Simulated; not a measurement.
# BaSnF6: one candidate structure, part 2 of 2

Aim: relax BaSnF6 from this start, structure listed in a database for this formula (R-3, No. 148), and see where it ends.

DFT PBEsol, scalar-relativistic, plane waves, PAW.

### Step 3. Relaxing cell and atoms

Contents of input.yaml:

```yaml
crystal:
  lattice:
    - [3.701286472, 2.136938741, 2.4687373207]
    - [-3.701286472, 2.136938741, 2.4687373207]
    - [0.0, -4.273877482, 2.4687373207]
  atoms:
    - { symbol: Ba, position: [0.0, 0.0, 0.0] }
    - { symbol: Sn, position: [0.5, 0.5, 0.5] }
    - { symbol: F, position: [0.27023798, 0.16388079, 0.56937845] }
    - { symbol: F, position: [0.56937845, 0.27023798, 0.16388079] }
    - { symbol: F, position: [0.83611921, 0.43062155, 0.72976202] }
    - { symbol: F, position: [0.43062155, 0.72976202, 0.83611921] }
    - { symbol: F, position: [0.72976202, 0.83611921, 0.43062155] }
    - { symbol: F, position: [0.16388079, 0.56937845, 0.27023798] }
basis:
  ecutwfc: 420
kpoints:
  mp_grid: { grid: [6, 6, 6] }
hamiltonian:
  xc: pbesol
scf:
  occupations: { method: gaussian, width: 0.02 }
output:
  forces: true
  stress: true
  eigenvalues: true
relax:
  adjacent_minimum: "off"
  f_tol: 0.01
  max_steps: 80
  cell: { stress_tol: 0.05 }
```

Started as:

```console
$ dft run input.yaml --threads 1 --pin off --max-ram 2560MiB --backend cpu --events-out ev --progress --plain --runs-dir out
```

The program printed:

```text
Warning: RAYON_NUM_THREADS=1 ignored (pool sized by the plan → 1); use --threads N
Engine: dft, aarch64-unknown-linux-gnu
Pseudopotentials: kind: paw
Pseudopotential: Ba, paw, valence charge 10, recommended cutoff 420 eV (normal), Ba.paw
Pseudopotential: Sn, paw, valence charge 14, recommended cutoff 420 eV (normal), Sn.paw
Pseudopotential: F, paw, valence charge 7, recommended cutoff 420 eV (normal), F.paw
Functional definition: PBEsol
  exchange = pbesol_x
  correlation = pbesol_c
Crystal: 8 atoms, lattice volume = 117.158 Å³
Basis set: ecut = 420 eV, 2271 PW (Γ), exchange–correlation on 72×72×72 points (8 copies of the dense FFT grid, shifted against one another)
Bands: 41, of which v1, the nominal top of the filled ones, is band 33 counted from 1 (32 counted from 0)
Symmetry: 6 space group operations
Space group: R-3 (ITA 148), of the structure as read, at distance tolerance 4.9e-5 Å
k-points: 40 of 216
Non-local potential: Ba, projectors of the file, l = 0: 3, l = 1: 2, l = 2: 2, l = 3: 2
Non-local potential: Sn, projectors of the file, l = 0: 2, l = 1: 2, l = 2: 2, l = 3: 2
Non-local potential: F, projectors of the file, l = 0: 2, l = 1: 2, l = 2: 1
PAW form: soft (Blöchl's): semilocal exchange-correlation on the pseudo side does not see the compensation charge
PAW frozen core: Ba, regenerated for the run's functional, and the local potential with it (the file was generated under x = pbe(κ = 0.804, μ = 0.2195149727645171), c = pbe(β = 0.06672455060314922))
PAW frozen core: Sn, regenerated for the run's functional, and the local potential with it (the file was generated under x = pbe(κ = 0.804, μ = 0.2195149727645171), c = pbe(β = 0.06672455060314922))
PAW frozen core: F, regenerated for the run's functional, and the local potential with it (the file was generated under x = pbe(κ = 0.804, μ = 0.2195149727645171), c = pbe(β = 0.06672455060314922))
PAW one-centre angular grid: Ba, 194 points (default); XC on 64 Gauss nodes
PAW one-centre angular grid: Sn, 590 points (default); XC on 64 Gauss nodes
PAW one-centre angular grid: F, 110 points (default); XC on 64 Gauss nodes
Initial density: superposition of atomic densities (neutral atoms: chi_scale 0, normalization atom), corrected by the library's trained network
Initial wavefunctions: pseudopotential atomic-orbital guess
Functional: x = pbesol(κ = 0.804, μ = 0.12345679012345678), c = pbesol(β = 0.046)
SCF iter   1: F=—  HF=-16623.024442 eV  |F-HF|=—  |Δ(HF+E_count)|=         —  Δρ=1.39e-2  dr2=1.43e-1  ethr=1.77e-3  ⟨swp⟩=9.7  Hψ=8993  notcnv=0  defer=1
preconditioner: auto → Resta (q_TF=auto, 2.479 Å⁻¹)  ε∞=3.3  [insulator: Δε(μ)=5.211 eV  Ē_g=18.207 eV  σ=0.020 eV  W_gap=1.00  n_scr=24 (ndim 8)  ℏωp=27.9 eV  f_vac=0.055  D(μ)=0.00/eV (n_scr^D=0)  ε∞_Penn≈3.3]
SCF iter   2: F=—  HF=-16622.980861 eV  |F-HF|=—  |Δ(HF+E_count)|=   4.36e-2  Δρ=2.15e-3  dr2=1.88e-3  ethr=2.17e-4  ⟨swp⟩=2.4  Hψ=2998  notcnv=0  defer=75
SCF iter   3: F=—  HF=-16622.980781 eV  |F-HF|=—  |Δ(HF+E_count)|=   7.98e-5  Δρ=8.59e-4  dr2=5.58e-4  ethr=2.85e-6  ⟨swp⟩=2.0  Hψ=3045  notcnv=0  defer=75
SCF iter   4: F=—  HF=-16622.980994 eV  |F-HF|=—  |Δ(HF+E_count)|=   2.13e-4  Δρ=2.53e-4  dr2=4.47e-5  ethr=8.45e-7  ⟨swp⟩=2.0  Hψ=2885  notcnv=0  defer=75
SCF iter   5: F=—  HF=-16622.981034 eV  |F-HF|=—  |Δ(HF+E_count)|=   4.02e-5  Δρ=3.21e-5  dr2=1.21e-6  ethr=6.77e-8  ⟨swp⟩=2.1  Hψ=2406  notcnv=0  defer=75
SCF iter   6: F=-16622.981037 eV  HF=-16622.981037 eV  |F-HF|=4.18e-8  |Δ(HF+E_count)|=   2.44e-6  Δρ=4.13e-6  dr2=2.92e-8  ethr=1.52e-10  ⟨swp⟩=13.2  Hψ=10005  notcnv=0
SCF 1 converged in 6 iterations: F = -16622.981037 eV  dr2 = 2.92e-8
relax step   1: F+E_penalty+E_count = -16622.98103660 eV  Δ(F+E_penalty+E_count) = +0.000e0 eV  max|allowed force component| = 6.791e-2 eV/Å  Δτ_max = 0.0000 Å  P = -0.305 GPa  Ω = 117.158 Å³  (6 SCF iters, dr2 threshold 1.00e-7 eV, accepted)
Crystal: 8 atoms, lattice volume = 114.157 Å³
Basis set: ecut = 420 eV, 2259 PW (Γ), exchange–correlation on 72×72×72 points (8 copies of the dense FFT grid, shifted against one another)
Initial density: handed on by an earlier stage of this run
Initial wavefunctions: those handed on with the density
iter 1 solved again at ethr=2.83e-5 eV; its pass at ethr=3.10e-3 eV (dr2=1.87e-2 eV) is discarded
SCF iter   1: F=—  HF=-16622.999268 eV  |F-HF|=—  |Δ(HF+E_count)|=         —  Δρ=6.95e-3  dr2=1.85e-2  ethr=2.83e-5  ⟨swp⟩=3.6  Hψ=9165  notcnv=0
preconditioner: auto → Resta (q_TF=auto, 2.490 Å⁻¹)  ε∞=3.4  [insulator: Δε(μ)=5.285 eV  Ē_g=18.407 eV  σ=0.020 eV  W_gap=1.00  n_scr=24 (ndim 8)  ℏωp=28.2 eV  f_vac=0.042  D(μ)=0.00/eV (n_scr^D=0)  ε∞_Penn≈3.4]
SCF iter   2: F=—  HF=-16622.994940 eV  |F-HF|=—  |Δ(HF+E_count)|=   4.33e-3  Δρ=3.23e-3  dr2=4.28e-3  ethr=2.80e-5  ⟨swp⟩=3.2  Hψ=2856  notcnv=0
SCF iter   3: F=—  HF=-16622.994035 eV  |F-HF|=—  |Δ(HF+E_count)|=   9.05e-4  Δρ=9.99e-4  dr2=9.09e-4  ethr=6.48e-6  ⟨swp⟩=3.1  Hψ=3148  notcnv=0
SCF iter   4: F=—  HF=-16622.993802 eV  |F-HF|=—  |Δ(HF+E_count)|=   2.33e-4  Δρ=2.65e-4  dr2=8.40e-5  ethr=1.38e-6  ⟨swp⟩=2.1  Hψ=2789  notcnv=0
SCF iter   5: F=—  HF=-16622.993838 eV  |F-HF|=—  |Δ(HF+E_count)|=   3.53e-5  Δρ=5.25e-5  dr2=1.68e-6  ethr=1.27e-7  ⟨swp⟩=2.0  Hψ=2492  notcnv=0
SCF iter   6: F=-16622.993839 eV  HF=-16622.993839 eV  |F-HF|=8.20e-9  |Δ(HF+E_count)|=   1.66e-6  Δρ=9.92e-6  dr2=9.73e-8  ethr=6.02e-10  ⟨swp⟩=9.6  Hψ=9382  notcnv=0
SCF 2 converged in 6 iterations: F = -16622.993839 eV  dr2 = 9.73e-8
relax step   2: F+E_penalty+E_count = -16622.99383930 eV  Δ(F+E_penalty+E_count) = -1.280e-2 eV  max|allowed force component| = 5.111e-2 eV/Å  Δτ_max = 0.0362 Å  P = +0.959 GPa  Ω = 114.157 Å³  energy of the carried Pulay correction = +1.365e-2 eV  (6 SCF iters, dr2 threshold 3.98e-7 eV, rejected (line search))
Crystal: 8 atoms, lattice volume = 116.344 Å³
iter 1 solved again at ethr=8.73e-6 eV; its pass at ethr=3.10e-3 eV (dr2=5.76e-3 eV) is discarded
SCF iter   1: F=—  HF=-16622.995154 eV  |F-HF|=—  |Δ(HF+E_count)|=         —  Δρ=3.36e-3  dr2=5.75e-3  ethr=8.73e-6  ⟨swp⟩=2.9  Hψ=9131  notcnv=0
preconditioner: auto → Resta (q_TF=auto, 2.482 Å⁻¹)  ε∞=3.3  [insulator: Δε(μ)=5.322 eV  Ē_g=18.372 eV  σ=0.020 eV  W_gap=1.00  n_scr=24 (ndim 8)  ℏωp=28.0 eV  f_vac=0.052  D(μ)=0.00/eV (n_scr^D=0)  ε∞_Penn≈3.3]
SCF iter   2: F=—  HF=-16622.993756 eV  |F-HF|=—  |Δ(HF+E_count)|=   1.40e-3  Δρ=1.63e-3  dr2=1.49e-3  ethr=8.72e-6  ⟨swp⟩=2.1  Hψ=2649  notcnv=0
SCF iter   3: F=—  HF=-16622.993374 eV  |F-HF|=—  |Δ(HF+E_count)|=   3.81e-4  Δρ=5.72e-4  dr2=3.66e-4  ethr=2.26e-6  ⟨swp⟩=2.1  Hψ=2796  notcnv=0
SCF iter   4: F=—  HF=-16622.993263 eV  |F-HF|=—  |Δ(HF+E_count)|=   1.11e-4  Δρ=1.63e-4  dr2=1.90e-5  ethr=5.55e-7  ⟨swp⟩=2.0  Hψ=2735  notcnv=0
SCF iter   5: F=—  HF=-16622.993311 eV  |F-HF|=—  |Δ(HF+E_count)|=   4.79e-5  Δρ=2.47e-5  dr2=4.57e-7  ethr=2.87e-8  ⟨swp⟩=2.7  Hψ=3023  notcnv=0
SCF iter   6: F=—  HF=-16622.993312 eV  |F-HF|=—  |Δ(HF+E_count)|=   8.66e-7  Δρ=5.38e-6  dr2=3.30e-8  ethr=6.92e-10  ⟨swp⟩=2.0  Hψ=2779  notcnv=0
SCF iter   7: F=—  HF=-16622.993312 eV  |F-HF|=—  |Δ(HF+E_count)|=   3.91e-8  Δρ=1.15e-6  dr2=1.51e-9  ethr=5.00e-11  ⟨swp⟩=2.0  Hψ=2735  notcnv=0
SCF iter   8: F=-16622.993312 eV  HF=-16622.993312 eV  |F-HF|=5.09e-11  |Δ(HF+E_count)|=   2.42e-9  Δρ=1.94e-7  dr2=3.51e-11  ethr=1.00e-12  ⟨swp⟩=5.6  Hψ=8929  notcnv=0
SCF 3 converged in 8 iterations: F = -16622.993312 eV  dr2 = 3.51e-11
relax step   3: F+E_penalty+E_count = -16622.99331180 eV  Δ(F+E_penalty+E_count) = -1.228e-2 eV  max|allowed force component| = 1.528e-2 eV/Å  Δτ_max = 0.0311 Å  P = +0.018 GPa  Ω = 116.344 Å³  energy of the carried Pulay correction = +3.668e-3 eV  (8 SCF iters, accepted)
[... 10 lines left out ...]
relax step   4: F+E_penalty+E_count = -16622.99310636 eV  Δ(F+E_penalty+E_count) = +2.054e-4 eV  max|allowed force component| = 2.798e-2 eV/Å  Δτ_max = 0.0242 Å  P = +0.156 GPa  Ω = 116.598 Å³  energy of the carried Pulay correction = +2.518e-3 eV  (6 SCF iters, dr2 threshold 1.74e-8 eV, accepted)
[... 10 lines left out ...]
relax step   5: F+E_penalty+E_count = -16622.99259908 eV  Δ(F+E_penalty+E_count) = +5.073e-4 eV  max|allowed force component| = 3.451e-3 eV/Å  Δτ_max = 0.0137 Å  P = +0.012 GPa  Ω = 116.892 Å³  energy of the carried Pulay correction = +1.196e-3 eV  (5 SCF iters, dr2 threshold 1.17e-7 eV, accepted)
[... 9 lines left out ...]
relax step   6: F+E_penalty+E_count = -16622.99244418 eV  Δ(F+E_penalty+E_count) = +1.549e-4 eV  max|allowed force component| = 1.206e-3 eV/Å  Δτ_max = 0.0011 Å  P = +0.004 GPa  Ω = 116.939 Å³  energy of the carried Pulay correction = +9.850e-4 eV  (5 SCF iters, dr2 threshold 1.24e-8 eV, accepted)
[... 10 lines left out ...]
relax step   7: F+E_penalty+E_count = -16622.99207295 eV  Δ(F+E_penalty+E_count) = +3.712e-4 eV  max|allowed force component| = 1.353e-3 eV/Å  Δτ_max = 0.0000 Å  P = -0.009 GPa  Ω = 116.939 Å³  stress off target by 8.19e-2 GPa  SCF on the basis re-selected at this cell (its energy is not comparable with the rows above)  (5 SCF iters)
[... 10 lines left out ...]
relax step   8: F+E_penalty+E_count = -16622.99197599 eV  Δ(F+E_penalty+E_count) = +9.696e-5 eV  max|allowed force component| = 6.667e-4 eV/Å  Δτ_max = 0.0028 Å  P = -0.002 GPa  Ω = 116.966 Å³  energy of the carried Pulay correction = -1.444e-4 eV  (5 SCF iters, dr2 threshold 1.68e-8 eV, accepted)
iter 1 solved again at ethr=6.16e-7 eV; its pass at ethr=3.10e-3 eV (dr2=4.06e-4 eV) is discarded
SCF iter   1: F=—  HF=-16622.992035 eV  |F-HF|=—  |Δ(HF+E_count)|=         —  Δρ=9.29e-6  dr2=2.06e-8  ethr=6.16e-7  ⟨swp⟩=3.7  Hψ=13137  notcnv=0
eigensolver tolerance schedule: the retry pair's looser diagonalisation over-reported the residual by 19740.55 of it (diagonalisation noise at an unbounded share of the residual, at the tolerance the schedule requests for it); recorded, not acted on — ethr = c·dr2/N_el stays at c = 1.0e-1
preconditioner: auto → Resta (q_TF=auto, 2.480 Å⁻¹)  ε∞=3.3  [insulator: Δε(μ)=5.249 eV  Ē_g=18.347 eV  σ=0.020 eV  W_gap=1.00  n_scr=24 (ndim 8)  ℏωp=27.9 eV  f_vac=0.057  D(μ)=0.00/eV (n_scr^D=0)  ε∞_Penn≈3.3]
SCF iter   2: F=—  HF=-16622.992071 eV  |F-HF|=—  |Δ(HF+E_count)|=   3.61e-5  Δρ=4.80e-6  dr2=5.45e-9  ethr=3.12e-11  ⟨swp⟩=3.8  Hψ=4431  notcnv=0
SCF iter   3: F=—  HF=-16622.992071 eV  |F-HF|=—  |Δ(HF+E_count)|=   8.16e-9  Δρ=2.15e-6  dr2=1.12e-9  ethr=8.26e-12  ⟨swp⟩=2.6  Hψ=3052  notcnv=0
SCF iter   4: F=-16622.992071 eV  HF=-16622.992071 eV  |F-HF|=3.27e-11  |Δ(HF+E_count)|=   2.59e-9  Δρ=2.26e-7  dr2=4.49e-11  ethr=1.00e-12  ⟨swp⟩=5.3  Hψ=7917  notcnv=0
SCF 9 converged in 4 iterations: F = -16622.992071 eV  dr2 = 4.49e-11
relax step   9: F+E_penalty+E_count = -16622.99207080 eV  Δ(F+E_penalty+E_count) = -9.481e-5 eV  max|allowed force component| = 7.076e-4 eV/Å  Δτ_max = 0.0000 Å  P = -0.000 GPa  Ω = 116.966 Å³  stress off target by 9.44e-3 GPa  SCF on the basis re-selected at this cell (its energy is not comparable with the rows above)  (4 SCF iters)
basis re-selected at this cell: Δ(F+E_penalty+E_count) = -9.481e-5 eV, ΔP = +0.001 GPa vs the last step (what re-selecting the basis moved, of the pressure what is left beyond the Pulay correction that the steps carried, after the strain that the cell walked since its last selection, with what the two solves' SCF thresholds leave and, on support functions, any second-order correction that the steps lacked; it is no measure of the basis error at this ecutwfc). This SCF's stress stands 9.44e-3 GPa from its target on what of the cell is left free (relax.cell.stress_tol is 5.00e-2 GPa) and its largest allowed force component is 7.08e-4 eV/Å (relax.f_tol is 1.00e-2 eV/Å): within both
SCF converged after 4 iterations
Free energy (F): -16622.992071 eV
Harris-Foulkes:  -16622.992071 eV  (|F-HF|=3.27e-11)
Internal energy: -16622.992071 eV  (E = F + TS)
E sigma→0 (E₀):  -16622.992071 eV
Fermi energy:    5.926129 eV
--- Per-component energies (eV) ---
  E_band       = -350.746035
  E_kinetic    = 1594.052385
  E_local      = -5018.958802  (includes V_loc(G=0)·N_el)
  E_nonlocal   = 473.559606
  E_hartree    = 2122.104296
  E_xc         = -1014.086539
  E_vxc        = -836.970322  (∫ρ·V_xc dr)
  E_paw        = -10380.396628  (= ΣΔE_a)
  E_vpaw       = -806.649513  (= ΣTr[D̂ρ^β])
  E_aug_tail   = 0.012166  (compensation charges beyond the density's cutoff)
  E_ewald      = -4399.969483
  E_core_change = 0.690929  (= ΣΔE_core)
  E_smearing   = -0.000000  (= −TS)
  E_closure    = 0.000000  (closes the sum)
  Σ components = -16622.992071   (vs F -16622.992071, Δ=0.00e0)
--- Forces (eV/Å), atoms counted from 1 ---
  atom   1  Ba     0.00000000     0.00000000    -0.00000000
  atom   2  Sn     0.00000000     0.00000000     0.00000000
  atom   3  F     -0.00027724     0.00065699     0.00056238
  atom   4  F     -0.00043035    -0.00056859     0.00056238
  atom   5  F     -0.00070759     0.00008840    -0.00056238
  atom   6  F      0.00043035     0.00056859    -0.00056238
  atom   7  F      0.00027724    -0.00065699    -0.00056238
  atom   8  F      0.00070759    -0.00008840     0.00056238
  max |Σ_I F_I| component: 3.47e-18 eV/Å
--- Stress (GPa, compression-positive) ---
        0.004006       0.000000       0.000000
       -0.000000       0.004006       0.000000
        0.000000      -0.000000      -0.009441
  P = ⅓ Tr σ = -0.0005 GPa (-0.005 kbar)
--- Band table (eV; the first three rows and the last of 40) ---
  k-point 0: bands = ["-19.6687", "-17.4435", "-17.4435", "-17.1698", "-16.5743", "-16.4863", "-16.4863", "-14.8809", "-14.8809", "-14.8665", "-13.7640", "-13.7640", "-4.8199", "-4.8199", "-4.8089", "-2.1827", "0.3676", "0.7908", "0.7908", "1.3276", "1.3276", "1.6735", "2.0715", "2.0715", "2.3209", "2.3209", "2.3221", "2.5591", "2.5591", "2.6311", "3.1012", "3.1012", "3.3015", "8.5507", "13.2278", "13.2278", "13.7650", "13.8394", "13.8394", "14.3192", "14.3192"]
  k-point 1: bands = ["-19.6566", "-17.4456", "-17.4394", "-17.1739", "-16.5873", "-16.5019", "-16.4826", "-14.8809", "-14.8801", "-14.8659", "-13.7624", "-13.7575", "-4.8475", "-4.8117", "-4.7948", "-2.0817", "0.2633", "0.5717", "0.7062", "1.4528", "1.4672", "1.7488", "2.0334", "2.0599", "2.2501", "2.3450", "2.4299", "2.5067", "2.6237", "2.6815", "3.0114", "3.0947", "3.2864", "8.8157", "12.9993", "13.1394", "13.3928", "13.5248", "13.8999", "14.2015", "14.7001"]
  k-point 2: bands = ["-19.6319", "-17.4530", "-17.4332", "-17.1737", "-16.6308", "-16.5212", "-16.4736", "-14.8810", "-14.8789", "-14.8647", "-13.7593", "-13.7447", "-4.9086", "-4.7968", "-4.7569", "-1.8573", "0.0707", "0.3261", "0.5462", "1.4641", "1.6948", "1.8603", "1.9350", "2.1652", "2.2435", "2.2919", "2.4557", "2.5247", "2.6716", "2.7900", "2.9643", "3.0732", "3.2465", "9.3739", "12.4302", "12.8475", "12.9179", "13.3981", "14.0725", "14.2585", "15.1703"]
  k-point 39: bands = ["-19.5538", "-17.5245", "-17.5245", "-17.0231", "-16.7089", "-16.4713", "-16.4713", "-14.8770", "-14.8770", "-14.8593", "-13.8372", "-13.8372", "-4.9536", "-4.6708", "-4.6708", "-2.1105", "0.1049", "0.6858", "0.6858", "1.7833", "1.7833", "1.8114", "1.9940", "1.9940", "2.0979", "2.4066", "2.4066", "2.4730", "2.4730", "2.6977", "3.1237", "3.1253", "3.1253", "9.8895", "12.1782", "12.3284", "12.3284", "14.0999", "14.0999", "15.1178", "15.1178"]
--- Relaxed structure (7 steps of the walk, 6 accepted, 2 SCFs on fresh bases) ---
  F+E_penalty+E_count = -16622.99207080 eV   max|allowed force component| = 7.076e-4 eV/Å   (the final SCF, on the basis selected at the relaxed cell)
  cell:  # Å, volume = 116.9664 Å³
    - [3.7103869485669856, 2.1421929035528233, 2.452629466172477]
    - [-3.7103869485669856, 2.1421929035528233, 2.452629466172477]
    - [-2.068100497170448e-19, -4.284385807105647, 2.452629466172477]
  atoms:
    - { symbol: Ba, position: [1.4330847575666672e-19, -1.8989458229343948e-19, -2.4779466281212884e-20] }
    - { symbol: Sn, position: [0.49999999999999994, 0.49999999999999994, 0.49999999999999994] }
    - { symbol: F, position: [0.2587089019695157, 0.17012135359827468, 0.5685261205610788] }
    - { symbol: F, position: [0.5685261205610788, 0.2587089019695156, 0.17012135359827468] }
    - { symbol: F, position: [0.8298786464017252, 0.43147387943892107, 0.7412910980304841] }
    - { symbol: F, position: [0.431473879438921, 0.7412910980304842, 0.8298786464017252] }
    - { symbol: F, position: [0.7412910980304842, 0.8298786464017252, 0.431473879438921] }
    - { symbol: F, position: [0.17012135359827463, 0.5685261205610788, 0.2587089019695157] }
```

It took 1.8 min on 1 thread of Arm Neoverse V2, shared host; peak memory 0.47 GiB.

Step by step:

| step | E - E(step 1) (eV/cell) | largest force component (eV/Å) | pressure (GPa) | volume (Å³) |
| --- | --- | --- | --- | --- |
| 1 | 0.0000 | 0.0679 | -0.30 | 117.16 |
| 2 | -0.0128 | 0.0511 | 0.96 | 114.16 |
| 3 | -0.0123 | 0.0153 | 0.02 | 116.34 |
| 4 | -0.0121 | 0.0280 | 0.16 | 116.60 |
| 5 | -0.0116 | 0.0035 | 0.01 | 116.89 |
| 6 | -0.0114 | 0.0012 | 0.00 | 116.94 |
| 7 | -0.0110 | 0.0014 | -0.01 | 116.94 |
| 8 | -0.0109 | 0.0007 | 0.00 | 116.97 |
| 9 | -0.0110 | 0.0007 | 0.00 | 116.97 |

Step 1 is the start. Steps 7, 9 each repeat the geometry before them on a plane-wave basis chosen anew, so the energy can jump there without any move. Step 2 was tried and not accepted. The walk judges its steps with a correction for the finite basis (Pulay term) that this column leaves out, so accepted steps can climb here and lower ones be refused.

Lengths and angles in the start's conventional setting:

|  | before | after | change |
| --- | --- | --- | --- |
| a (Å) | 7.403 | 7.421 | +0.2 % |
| b (Å) | 7.403 | 7.421 | +0.2 % |
| c (Å) | 7.406 | 7.358 | -0.7 % |
| volume (Å³/atom) | 14.64 | 14.62 | -0.2 % |
| shortest distance (Å) | 1.981 | 1.982 | +0.1 % |
| space group (0.01 Å) | R-3 | R-3 | same |

The run keeps the 6 symmetry operations of the start, so it could not have lowered the symmetry.

### Step 4. Results

The summary covers parts 1 to 2. Changes of volume or cell count from the first structure of part 1.

Formation energies count from the elements, computed with the same settings in runs not shown here.

```
                          quantity                                                                       value
               cell (conventional)  a = 7.421 Å, b = 7.421 Å, c = 7.358 Å, α = 90.00°, β = 90.00°, γ = 120.00°
                       space group                                                               R-3 (No. 148)
                            volume                                                               14.62 Å³/atom
                   gap on the mesh                                                                     5.25 eV
formation energy from the elements                                                              -3.093 eV/atom
```

In words: The space group stayed R-3, and from the first guess the volume went from 14.64 to 14.62 Å³/atom. With -3.09 eV/atom it lies under the elements, which doesn't yet make it stable against other compounds of them.

The gaps are Kohn-Sham values of a semilocal functional, not quasiparticle or optical gaps. Such gaps usually fall short of the measured ones. Spin-orbit coupling is left out, though the cell holds Sn; it can move the gap.
